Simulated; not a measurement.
# Mo2N: enthalpy against pressure

Mo2N, R-3m, a = 2.881 Å, c = 14.973 Å. The structure is a Materials Project entry; whether it is the stable form wasn't checked. The program: r2SCAN, PAW, 500 eV, Γ-centred 18×18×18 mesh on 3 atoms, Gaussian smearing 0.10 eV; no spin polarisation. Cell and atoms are relaxed at each pressure, and no other structure is tried, so the rows at high pressure may lie past a change of phase. y is the enthalpy over the state at zero pressure; there V0 = 11.955 Å³/atom. The pressures are the targets, met within 0.06 GPa.

```
P (GPa) y (eV/atom)
   -1.0      -0.0747
    0.0       0.0000
    1.0       0.0745
    4.0       0.2966
   12.0       0.8797
   25.0       1.8016
   50.0            ?
   90.0       6.0588
```

**Question.** Fit y = c1 P + c2 P² + c3 P³ to the other rows, say what c1 and c2 mean, and predict the missing value.

**Answer.** Least squares on the rows shown. y = 0.074556 P − 0.00010712 P² + 2.9690×10⁻⁷ P³. Since dH/dP = V, c1 is V0: 0.074556 eV/GPa × 160.2 = 11.944 Å³ against 11.955; c2 = −V0/(2B0) gives B0 = 348 GPa, where a Birch–Murnaghan fit to the volumes of the same runs (not shown) gives 324 GPa: a cubic over this range folds the higher terms into c2. At P = 50.0 the fit asked for gives 3.4971 eV/atom. The run gave 3.5000 eV/atom, so the fit is 0.0029 eV/atom too low, 0.047 % of the span of the series, against an rms of 0.00005 eV/atom on the fitted rows. With a term in P⁴ added, a fit to the same known rows predicts 3.5010 eV/atom, so most of the miss is curvature that the known rows already hold.

Run times: 8 of the runs behind this (inputs of 3 atoms) took 2.7 to 4.1 min of wall time each (median 3.4 min), on one thread of Intel Xeon Platinum 8259CL (Skylake/Cascade Lake) or Intel Xeon Platinum 8488C (Sapphire Rapids). For example: r2SCAN cell relaxation, 4.1 min. Launch command: `dft run input.yaml --threads 1 --pin off --max-ram 2560MiB --backend cpu --events-out ev --progress --plain --runs-dir out`. The hosts were shared with other jobs. The program was a development build.
